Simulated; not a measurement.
## NiO2 under changes of volume

One of the cells (10.348 Å³/atom); the others are scaled copies at fixed shape and fractional positions:

```
Ni O
1.0
     2.43770   -1.40705    0.00000
     2.43770    1.40705    0.00000
    -1.60732    0.00000    4.52531
Ni O
1 2
Direct
  0.00000 0.00000 0.00000
  0.26200 0.26200 0.76900
  0.73800 0.73800 0.23100
```

```yaml
Program: an electronic-structure code
Functional: PBEsol
Potentials_or_basis: all-electron LAPW, scalar-relativistic
Cutoff: 451 eV (chosen from the basis error)
Basis_error_allowed: 0.001 eV/atom
k_mesh: 11 × 11 × 6
Occupations: fermi-dirac, width 0.05 eV
Spin: collinear spin, ferromagnetic start
Starting_moments: "[1.0, 0.0, 0.0] μB"
```

```csv
volume (Å³/atom),energy over the lowest point (meV/atom),pressure (GPa),gap on the mesh (eV),largest force (eV/Å)
9.727,0.00,-7.3,0.74,1.513
9.934,11.91,-11.1,0.72,1.734
10.141,28.45,-14.5,0.70,1.937
10.348,49.08,-17.4,0.68,2.121
10.555,?,?,?,?
10.762,100.73,-22.3,0.65,2.444
10.969,130.93,-24.4,0.63,2.583
```

What does the run at 10.555 Å³/atom give?

Energy over the lowest point 73.32 meV/atom; pressure -20.0 GPa; gap on the mesh 0.66 eV; largest force 2.290 eV/Å.

Worked out: A Birch-Murnaghan fit of order 3 (a polynomial in V^(-2/3)) to the other rows has no minimum within the range. It gives 73.32 meV/atom at 10.555 Å³/atom, against the run's 73.32, and -dE/dV = -20.0 GPa, against -20.0. A straight line through the other rows of the gap, of slope -0.901 eV per unit of ln V, gives 0.67 eV, against the run's 0.66.

Energies are extrapolated to zero smearing.

Caveats: an odd mesh through Γ misses points on the zone boundary, where band edges often lie; forces of over 1 eV/Å show positions far from the minimum, so gaps and moduli don't describe the material at rest; the starting moments weren't kept.

Run times: 7 timed runs behind this (PBEsol single point; inputs of 3 atoms) took 39 to 44 s of wall time each (median 41 s), on 4 threads of Arm Neoverse V2. Launch command: `dft run input.yaml --threads 4 --pin off --max-ram 12288MiB --backend cpu --events-out ev --progress --plain --runs-dir out`. The hosts were shared, so the times are rough. The program was a development build.
